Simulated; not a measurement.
NbRu:

```
CELL_PARAMETERS angstrom
3.00000 0.00000 0.00000
0.00000 3.00000 0.00000
0.00000 0.00000 3.38000
ATOMIC_POSITIONS crystal
Ru 0.50000 0.50000 0.50000
Nb 0.00000 0.00000 0.00000
```

- Program: an electronic-structure code
- Task: relaxation of cell and atoms
- Functional: PBEsol
- Potentials or basis: built-in PAW
- Cutoff: 420 eV (not typed: the program's choice for these potentials)
- k mesh: 9 × 9 × 8
- Occupations: fermi-dirac, width 0.05 eV
- Spin: no spin polarisation

At the start: volume 15.21 Å³/atom.

**Question.** Where does the relaxation end?

**Answer.** It ends after 5 steps and the volume is 15.48 Å³/atom (+1.8 %); space group P4/mmm (No. 123, to 0.05 Å).

The path:
```tsv
step	energy change (eV)	largest force (eV/Å)	volume (Å³)
1	0.0000	0.0000	30.42
2	-0.0102	0.0000	30.99
3	-0.0103	0.0000	30.97
4	-0.0103	0.0000	30.96
5	-0.0104	0.0000	30.96
```

Final structure:
```cif
data_structure
_symmetry_space_group_name_H-M 'P 1'
_symmetry_Int_Tables_number 1
_cell_length_a 3.0352
_cell_length_b 3.0352
_cell_length_c 3.3607
_cell_angle_alpha 90.000
_cell_angle_beta 90.000
_cell_angle_gamma 90.000
_cell_volume 30.96
loop_
_atom_site_label
_atom_site_type_symbol
_atom_site_fract_x
_atom_site_fract_y
_atom_site_fract_z
_atom_site_occupancy
Ru1 Ru 0.50000 0.50000 0.50000 1
Nb1 Nb 0.00000 0.00000 0.00000 1
```

Caveat: the plane-wave basis is chosen anew once the cell has moved, so the energies of steps on either side of that aren't comparable; the PAW data sets come from PBE, with cores solved anew for the run's functional, which leaves a small shift of forces and pressure.

Run time: the PBEsol cell relaxation behind this (2 atoms in its input) took 8.3 s on 2 threads of Arm Neoverse V2, with a peak memory of 0.34 GiB. The command was `dft run input.yaml --threads 2 --pin off --max-ram 5632MiB --backend cpu --events-out ev --progress --plain --runs-dir out`. The host was shared, and the program was a development build.
